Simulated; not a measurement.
The system is SnAs.

```
CELL_PARAMETERS angstrom
0.00000 2.84050 2.84050
2.84050 0.00000 2.84050
2.84050 2.84050 0.00000
ATOMIC_POSITIONS crystal
Sn 0.00000 0.00000 0.00000
As 0.50000 0.50000 0.50000
```

Base run:

```yaml
Program: an electronic-structure code
Functional: PBEsol
Potentials_or_basis: all-electron LAPW, scalar-relativistic
Cutoff: 228 eV
Density_cutoff: 911 eV
Basis_error_allowed: 0.001 eV/atom
k_mesh: 8 × 8 × 8
Occupations: fermi-dirac, width 0.05 eV
Spin: no spin polarisation
```

Its results: pressure 1.4 GPa.

Q: The run is repeated on the same cell with these changes: functional from PBEsol to LDA. What comes out?

A: Pressure -0.3 GPa.

LDA binds more tightly than PBEsol, so the same cell stands under less pressure.

Not every run made on this cell is shown here.

Run times: of two timed runs behind this (inputs of 2 atoms), the shorter took 5.6 s of wall time and the longer 8.4 s, on one thread of AMD EPYC 9R45 (Zen 5) or Arm Neoverse V1. The hosts were shared, so the times are rough. The program was a development build.
